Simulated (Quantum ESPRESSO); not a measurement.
Wanted: the native input for a Quantum ESPRESSO 7.5 run.

* Task: single point
* Functional: PBE
* Potentials or basis: SSSP 1.3 efficiency PBE
* Cutoff: 748 eV
* Density cutoff: 5987 eV
* k mesh: 9 × 9 × 9
* Occupations: fermi-dirac, width 0.05 eV
* Spin: no spin polarisation
* Mixing beta: 0.5
* Most SCF iterations: 120
* SCF threshold: 4e-10 Ry

The system is AlPt.

```
CELL_PARAMETERS angstrom
3.09155 0.00000 0.00000
0.00000 3.09155 0.00000
0.00000 0.00000 3.09155
ATOMIC_POSITIONS crystal
Pt 0.50000 0.50000 0.50000
Al 0.00000 0.00000 0.00000
```

Measurements of this composition are mostly on another form, of space group No. 198.

One way to write it, as run:

pw.in

```
&CONTROL
  calculation = 'scf'
  prefix = 'pwscf'
  outdir = './tmp'
  pseudo_dir = './pseudo'
  tprnfor = .true.
  tstress = .true.
  disk_io = 'nowf'
/
&SYSTEM
  ibrav = 0
  nat = 2
  ntyp = 2
  ecutwfc = 55
  ecutrho = 440
  nbnd = 16
  occupations = 'smearing'
  smearing = 'fd'
  degauss = 0.00367493
/
&ELECTRONS
  conv_thr = 4d-10
  electron_maxstep = 120
  mixing_beta = 0.5
/
ATOMIC_SPECIES
Pt   195.0840 pt_pbe_v1.4.uspp.F.UPF
Al    26.9815 Al.pbe-n-kjpaw_psl.1.0.0.UPF
CELL_PARAMETERS angstrom
   3.0915460000    0.0000000000    0.0000000000
   0.0000000000    3.0915460000    0.0000000000
   0.0000000000    0.0000000000    3.0915460000
ATOMIC_POSITIONS crystal
Pt     0.5000000000    0.5000000000    0.5000000000
Al     0.0000000000    0.0000000000    0.0000000000
K_POINTS automatic
9 9 9 0 0 0
```

Potentials or basis: SSSP 1.3 efficiency PBE.

Command:

```bash
$ OMP_NUM_THREADS=1 pw.x -in pw.in > pw.out
```

It gave:

* Pressure: -0.6 GPa
* Band gap on the k mesh: none (metal or under the smearing width)

Wall time 20 s on 1 thread of Arm Neoverse V1, with other jobs on the host, peak memory 0.15 GiB.
